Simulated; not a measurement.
# CaNi2 (Fd-3m): a series of runs

The runs below take CaNi2 through single point, with PBE.

Program: an electronic-structure code. These are calculated values, not measurements. Logs are shortened: lines on timing, memory, paths and dates and some standing lists are left out, and cuts for length are marked.

## Step 1: The crystal as given

Symmetry: Fd-3m, No. 227, cubic system. The conventional cell has a = 7.125 Å, b = 7.125 Å, c = 7.125 Å, α = 90.00°, β = 90.00°, γ = 90.00°. Ni (site symmetry -3m) has 6 Ni at 2.52 Å as nearest neighbours. Around Ca (site symmetry -43m) lie 12 Ni at 2.95 Å and 4 Ca at 3.09 Å.

The cell is a database's computed one.

## Step 2: Single point, PBE, collinear spin, ferromagnetic start

The input, input.yaml:

```yaml
crystal:
  lattice:
    - [0.0, 3.5626648874, 3.5626648874]
    - [3.5626648874, 0.0, 3.5626648874]
    - [3.5626648874, 3.5626648874, 0.0]
  atoms:
    - { symbol: Ni, position: [0.125, 0.125, 0.625], spin: 0.25 }
    - { symbol: Ni, position: [0.125, 0.625, 0.125], spin: 0.25 }
    - { symbol: Ni, position: [0.625, 0.125, 0.125], spin: 0.25 }
    - { symbol: Ni, position: [0.125, 0.125, 0.125], spin: 0.25 }
    - { symbol: Ca, position: [0.75, 0.75, 0.75] }
    - { symbol: Ca, position: [0.5, 0.5, 0.5] }
hamiltonian:
  xc: pbe
  pseudopotentials: { kind: paw }
magnetization:
  spin_polarized: true
  initial_magnetization: 1.0
  spin_locking: { lock_magnetization: hard }
kpoints:
  mp_grid: { grid: [6, 6, 6] }
scf:
  occupations: { method: fermi_dirac, width: 0.05 }
  lower_state_search: "off"
output:
  forces: true
  stress: true
  eigenvalues: true
```

Potentials or basis: built-in PAW.

Started as:

```console
dft run input.yaml --threads 2 --pin off --max-ram 5632MiB --backend cpu --events-out ev --progress --plain --runs-dir out
```

Standard output:

```text
Warning: output.stress: scf.convergence.dr2_threshold = 1e-7 eV (the SCF's general default) is looser than the 6e-10 eV advised for a printed stress (1e-10 eV for each atom of the cell: 6). What an SCF threshold leaves in a stress goes as its square root, and in the free energy as the threshold itself, and one threshold admits the most on a small cell: of the crystals measured, under no hybrid functional and no lock of the moments, on runs that ended without the residual-converged pass, on stresses that held no estimate of that error, the worst erred by over 100 MPa in a component at 1e-7 eV an atom and by under 5 at 1e-10. Set scf.convergence.dr2_threshold to 6e-10 eV or tighter. The threshold is an SCF's pass mark: one that does not reach it within its budget of iterations ends unconverged, or closes short of it on a stop that the run arms, and scf.convergence.dr2_threshold's page says what that costs each kind of run
Warning: RAYON_NUM_THREADS=2 ignored (pool sized by the plan → 2); use --threads N
Engine: dft, aarch64-unknown-linux-gnu
Pseudopotentials: kind: paw
Pseudopotential: Ni, paw, valence charge 18, recommended cutoff 420 eV (normal), Ni.paw
Pseudopotential: Ca, paw, valence charge 10, recommended cutoff 420 eV (normal), Ca.paw
Functional definition: PBE
  parameter kappa = 0.804
  parameter beta = 0.06672455060314922
  exchange = pbe_x(kappa = kappa, mu = beta*pi^2/3)
  correlation = pbe_c(beta = beta)
Crystal: 6 atoms, lattice volume = 90.439 Å³
Basis set: ecut = 420 eV, 1807 PW (Γ), exchange–correlation on 72×72×72 points (8 copies of the dense FFT grid, shifted against one another)
Bands: 56, of which v1, the nominal top of the filled ones, is band 46 counted from 1 (45 counted from 0)
Symmetry: 48 space group operations
Space group: Fd-3m (ITA 227), of the structure as read, at distance tolerance 4.5e-5 Å
Magnetic group: BNS 227.128 (UNI 1630), of the structure as read, at distance tolerance 4.5e-5 Å
k-points: 16 of 216
Non-local potential: Ni, projectors of the file, l = 0: 3, l = 1: 2, l = 2: 3, l = 3: 1
Non-local potential: Ca, projectors of the file, l = 0: 3, l = 1: 2, l = 2: 2
PAW form: soft (Blöchl's): semilocal exchange-correlation on the pseudo side does not see the compensation charge
PAW one-centre angular grid: Ni, 590 points (default); XC on 64 Gauss nodes
[... 24 lines left out ...]
Magnetization: 1.0000 μB (46.5000 up, 45.5000 down)
Absolute magnetization: 1.0932 μB (∫|ρ↑−ρ↓|, with the PAW one-centre terms)
Spin contamination: 0.0106 ħ² per cell (⟨S²⟩ above its minimum at these occupations)
Per-site moments (μB) at R_I (Å): [(0.26094437240130575, 1.0391636066524959), (0.2609443724013057, 1.0391636066524959), (0.26094437240130575, 1.0391636066524959), (0.2609443724013053, 1.0391636066524959), (-0.00753766044998154, 1.2185273394194556), (-0.007537660449982413, 1.2185273394194556)]
Free energy (F): -26993.704876 eV
Harris-Foulkes:  -26993.704876 eV  (|F-HF|=7.88e-9)
Internal energy: -26993.664215 eV  (E = F + TS)
E sigma→0 (E₀):  -26993.684545 eV
Entropy (-TS):   -0.040661 eV (-6.777 meV/atom)
Fermi energy:    13.603490 (↑ 13.678088, ↓ 13.528892) eV
--- Per-component energies (eV) ---
  E_band       = -1587.194382
  E_kinetic    = 1698.476483
  E_local      = -18467.951827  (includes V_loc(G=0)·N_el)
  E_nonlocal   = 2675.757055
  E_hartree    = 7767.274431
  E_xc         = -615.627344
  E_vxc        = -782.287770  (∫ρ·V_xc dr)
  E_paw        = -8243.684507  (= ΣΔE_a)
  E_vpaw       = -2245.753642  (= ΣTr[D̂ρ^β])
  E_aug_tail   = 0.001837  (compensation charges beyond the density's cutoff)
  E_ewald      = -11807.910343
  E_smearing   = -0.040661  (= −TS)
  E_closure    = -0.000000  (closes the sum)
  Σ components = -26993.704876   (vs F -26993.704876, Δ=0.00e0)
--- Forces (eV/Å), atoms counted from 1 ---
  atom   1  Ni     0.00000000    -0.00000000     0.00000000
  atom   2  Ni     0.00000000     0.00000000    -0.00000000
  atom   3  Ni     0.00000000    -0.00000000    -0.00000000
  atom   4  Ni     0.00000000    -0.00000000    -0.00000000
  atom   5  Ca     0.00000000     0.00000000    -0.00000000
  atom   6  Ca    -0.00000000     0.00000000    -0.00000000
  max |Σ_I F_I| component: 1.73e-17 eV/Å
--- Stress (GPa, compression-positive) ---
        3.170705       0.000000      -0.000000
        0.000000       3.170705       0.000000
        0.000000       0.000000       3.170705
  P = ⅓ Tr σ = 3.1707 GPa (31.707 kbar)
--- Band table (eV; the first three rows and the last of 32) ---
  k-point 0 ↑: bands = ["-89.3745", "-89.3555", "-89.3555", "-89.3555", "-49.9943", "-49.8661", "-49.8661", "-49.8661", "-49.7115", "-49.7115", "-49.6941", "-49.6941", "-49.6941", "-49.6564", "-49.6564", "-49.6564", "-26.6370", "-26.4649", "-7.8513", "-7.8513", "-7.8513", "-7.5066", "-7.5066", "-7.5066", "6.6058", "10.0531", "10.3740", "10.3740", "10.3740", "11.1985", "11.1985", "11.2523", "11.2523", "11.2523", "12.6506", "12.6506", "12.6506", "12.7245", "12.7245", "12.7245", "12.7573", "12.7573", "13.5494", "13.5494", "13.5494", "14.1044", "14.1044", "14.2125", "14.2125", "14.2125", "14.4360", "16.3086", "16.3086", "16.3086", "19.8198", "19.8198"]
  k-point 1 ↑: bands = ["-89.3736", "-89.3564", "-89.3555", "-89.3555", "-49.9875", "-49.8706", "-49.8650", "-49.8650", "-49.7100", "-49.7100", "-49.6966", "-49.6936", "-49.6936", "-49.6596", "-49.6596", "-49.6564", "-26.6284", "-26.4735", "-7.8634", "-7.8634", "-7.8546", "-7.5094", "-7.4942", "-7.4942", "6.8820", "10.1277", "10.4047", "10.4254", "10.4254", "11.1574", "11.2336", "11.2336", "11.3144", "11.3144", "12.4346", "12.5411", "12.5411", "12.5580", "12.5580", "12.7164", "12.7345", "12.7345", "13.1223", "13.1223", "13.3099", "13.5494", "14.2901", "14.4489", "14.4489", "14.6381", "14.6381", "16.2949", "16.2949", "17.0349", "19.7001", "19.7001"]
  k-point 2 ↑: bands = ["-89.3713", "-89.3587", "-89.3555", "-89.3555", "-49.9715", "-49.8819", "-49.8628", "-49.8628", "-49.7068", "-49.7068", "-49.7015", "-49.6913", "-49.6913", "-49.6673", "-49.6673", "-49.6564", "-26.6076", "-26.4943", "-7.8853", "-7.8853", "-7.8684", "-7.5069", "-7.4718", "-7.4718", "7.6273", "10.0362", "10.5464", "10.5464", "10.6234", "10.8895", "11.3348", "11.3348", "11.5106", "11.5106", "11.9453", "11.9940", "12.1139", "12.1139", "12.2453", "12.2453", "12.7003", "12.7045", "12.7045", "12.8587", "12.8587", "13.5493", "14.4781", "15.0083", "15.0083", "15.1088", "15.1088", "16.2494", "16.2494", "17.3381", "19.4294", "19.4294"]
  k-point 15 ↓: bands = ["-89.0504", "-89.0504", "-89.0408", "-89.0408", "-49.5583", "-49.5583", "-49.4899", "-49.4899", "-49.4313", "-49.4313", "-49.4188", "-49.4188", "-49.4047", "-49.4047", "-49.3920", "-49.3920", "-26.5568", "-26.5568", "-7.9560", "-7.9560", "-7.6923", "-7.6923", "-7.4202", "-7.4202", "9.2837", "9.2837", "10.9379", "10.9379", "11.3631", "11.3631", "11.4662", "11.4662", "11.5459", "11.5459", "11.8750", "11.8750", "12.0848", "12.0848", "12.2753", "12.2753", "12.5457", "12.5457", "12.8368", "12.8368", "13.1796", "13.1796", "13.9837", "13.9837", "15.8898", "15.8898", "16.5840", "16.5840", "17.4575", "17.4575", "18.6912", "18.6912"]
```

It took 6.3 s on 2 threads of Arm Neoverse V2, shared host; peak memory 0.45 GiB.

What came out:

* Free energy: -26993.7049 eV
* Pressure: 3.2 GPa
* Net moment: 1.00 μB per cell
* Absolute moment: 1.09 μB per cell
* Site moments: Ni +0.26; Ca -0.01 μB

Caveat: the total moment is fixed, so each spin has its own Fermi level; the thresholds are loose for stress.

## Step 3: Single point, PBE, collinear spin, ferromagnetic start

The input, input.yaml:

```yaml
crystal:
  lattice:
    - [0.0, 3.5626648874, 3.5626648874]
    - [3.5626648874, 0.0, 3.5626648874]
    - [3.5626648874, 3.5626648874, 0.0]
  atoms:
    - { symbol: Ni, position: [0.125, 0.125, 0.625], spin: 0.5 }
    - { symbol: Ni, position: [0.125, 0.625, 0.125], spin: 0.5 }
    - { symbol: Ni, position: [0.625, 0.125, 0.125], spin: 0.5 }
    - { symbol: Ni, position: [0.125, 0.125, 0.125], spin: 0.5 }
    - { symbol: Ca, position: [0.75, 0.75, 0.75] }
    - { symbol: Ca, position: [0.5, 0.5, 0.5] }
hamiltonian:
  xc: pbe
  pseudopotentials: { kind: paw }
magnetization:
  spin_polarized: true
  initial_magnetization: 2.0
  spin_locking: { lock_magnetization: hard }
kpoints:
  mp_grid: { grid: [6, 6, 6] }
scf:
  occupations: { method: fermi_dirac, width: 0.05 }
  lower_state_search: "off"
output:
  forces: true
  stress: true
  eigenvalues: true
```

Potentials or basis: built-in PAW.

Started as:

```console
dft run input.yaml --threads 2 --pin off --max-ram 5632MiB --backend cpu --events-out ev --progress --plain --runs-dir out
```

Standard output:

```text
Warning: output.stress: scf.convergence.dr2_threshold = 1e-7 eV (the SCF's general default) is looser than the 6e-10 eV advised for a printed stress (1e-10 eV for each atom of the cell: 6). What an SCF threshold leaves in a stress goes as its square root, and in the free energy as the threshold itself, and one threshold admits the most on a small cell: of the crystals measured, under no hybrid functional and no lock of the moments, on runs that ended without the residual-converged pass, on stresses that held no estimate of that error, the worst erred by over 100 MPa in a component at 1e-7 eV an atom and by under 5 at 1e-10. Set scf.convergence.dr2_threshold to 6e-10 eV or tighter. The threshold is an SCF's pass mark: one that does not reach it within its budget of iterations ends unconverged, or closes short of it on a stop that the run arms, and scf.convergence.dr2_threshold's page says what that costs each kind of run
Warning: RAYON_NUM_THREADS=2 ignored (pool sized by the plan → 2); use --threads N
[... 9 set-up lines as earlier in the session ...]
Crystal: 6 atoms, lattice volume = 90.439 Å³
Basis set: ecut = 420 eV, 1807 PW (Γ), exchange–correlation on 72×72×72 points (8 copies of the dense FFT grid, shifted against one another)
Bands: 57, of which v1, the nominal top of the filled ones, is band 46 counted from 1 (45 counted from 0)
[... 2 set-up lines as earlier in the session ...]
[... 42 lines left out ...]
  E_nonlocal   = 2674.831413
  E_hartree    = 7761.856605
  E_xc         = -615.616426
  E_vxc        = -782.276836  (∫ρ·V_xc dr)
  E_paw        = -8242.524969  (= ΣΔE_a)
  E_vpaw       = -2243.452842  (= ΣTr[D̂ρ^β])
  E_aug_tail   = 0.001844  (compensation charges beyond the density's cutoff)
  E_ewald      = -11807.910343
  E_smearing   = -0.032368  (= −TS)
  E_closure    = -0.000000  (closes the sum)
  Σ components = -26993.546920   (vs F -26993.546920, Δ=0.00e0)
--- Forces (eV/Å), atoms counted from 1 ---
  atom   1  Ni     0.00000000     0.00000000    -0.00000000
  atom   2  Ni     0.00000000    -0.00000000    -0.00000000
  atom   3  Ni     0.00000000    -0.00000000     0.00000000
  atom   4  Ni     0.00000000    -0.00000000     0.00000000
  atom   5  Ca    -0.00000000    -0.00000000    -0.00000000
  atom   6  Ca    -0.00000000    -0.00000000     0.00000000
  max |Σ_I F_I| component: 2.20e-17 eV/Å
--- Stress (GPa, compression-positive) ---
        3.966656       0.000000       0.000000
       -0.000000       3.966656       0.000000
        0.000000       0.000000       3.966656
  P = ⅓ Tr σ = 3.9667 GPa (39.667 kbar)
--- Band table (eV; the first three rows and the last of 32) ---
  k-point 0 ↑: bands = ["-89.5690", "-89.5500", "-89.5500", "-89.5500", "-50.2178", "-50.0877", "-50.0877", "-50.0877", "-49.8846", "-49.8846", "-49.8700", "-49.8700", "-49.8700", "-49.8297", "-49.8297", "-49.8297", "-26.5982", "-26.4256", "-7.8149", "-7.8149", "-7.8149", "-7.4690", "-7.4690", "-7.4690", "6.5443", "9.9151", "10.2190", "10.2190", "10.2190", "11.0254", "11.0254", "11.1330", "11.1330", "11.1330", "12.4873", "12.4873", "12.4873", "12.5782", "12.5782", "12.5782", "12.6025", "12.6025", "13.3425", "13.3425", "13.3425", "14.0910", "14.0910", "14.1799", "14.1799", "14.1799", "14.3498", "16.2510", "16.2510", "16.2510", "19.8439", "19.8439", "21.1506"]
  k-point 1 ↑: bands = ["-89.5681", "-89.5510", "-89.5500", "-89.5500", "-50.2110", "-50.0927", "-50.0868", "-50.0868", "-49.8832", "-49.8832", "-49.8718", "-49.8691", "-49.8691", "-49.8328", "-49.8328", "-49.8297", "-26.5896", "-26.4342", "-7.8270", "-7.8270", "-7.8182", "-7.4718", "-7.4566", "-7.4566", "6.8197", "9.9922", "10.2530", "10.2736", "10.2736", "11.0422", "11.0635", "11.0635", "11.1915", "11.1915", "12.2774", "12.3962", "12.3962", "12.4074", "12.4074", "12.5703", "12.5837", "12.5837", "12.9467", "12.9467", "13.2271", "13.3425", "14.2301", "14.4171", "14.4171", "14.5636", "14.5636", "16.2492", "16.2492", "16.9918", "19.7220", "19.7220", "20.7698"]
  k-point 2 ↑: bands = ["-89.5658", "-89.5532", "-89.5500", "-89.5500", "-50.1950", "-50.1053", "-50.0851", "-50.0851", "-49.8804", "-49.8804", "-49.8755", "-49.8657", "-49.8657", "-49.8407", "-49.8407", "-49.8297", "-26.5687", "-26.4550", "-7.8490", "-7.8490", "-7.8323", "-7.4692", "-7.4340", "-7.4340", "7.5607", "9.9329", "10.4018", "10.4018", "10.4780", "10.7786", "11.1747", "11.1747", "11.3780", "11.3780", "11.7977", "11.8653", "11.9633", "11.9633", "12.1126", "12.1126", "12.5477", "12.5477", "12.5546", "12.6845", "12.6845", "13.3424", "14.4075", "14.9243", "14.9243", "15.0538", "15.0538", "16.2266", "16.2266", "17.3096", "19.4406", "19.4406", "19.8625"]
  k-point 15 ↓: bands = ["-89.0110", "-89.0110", "-89.0014", "-89.0014", "-49.5162", "-49.5162", "-49.4481", "-49.4481", "-49.3952", "-49.3952", "-49.3828", "-49.3828", "-49.3687", "-49.3687", "-49.3559", "-49.3559", "-26.5045", "-26.5045", "-7.9038", "-7.9038", "-7.6403", "-7.6403", "-7.3684", "-7.3684", "9.2983", "9.2983", "10.9703", "10.9703", "11.3917", "11.3917", "11.4952", "11.4952", "11.5835", "11.5835", "11.9064", "11.9064", "12.1215", "12.1215", "12.3052", "12.3052", "12.5787", "12.5787", "12.8670", "12.8670", "13.2183", "13.2183", "14.0183", "14.0183", "15.9343", "15.9343", "16.6359", "16.6359", "17.5035", "17.5035", "18.7346", "18.7346", "19.1052"]
```

It took 5.5 s on 2 threads of Arm Neoverse V2, shared host; peak memory 0.44 GiB.

Results:

- Free energy: -26993.5469 eV
- Pressure: 4.0 GPa
- Net moment: 2.00 μB per cell
- Absolute moment: 2.00 μB per cell
- Site moments: Ni +0.47; Ca +0.01 μB

Caveat: the total moment is fixed, so each spin has its own Fermi level; the thresholds are loose for stress.

[end of part 1 of 2]
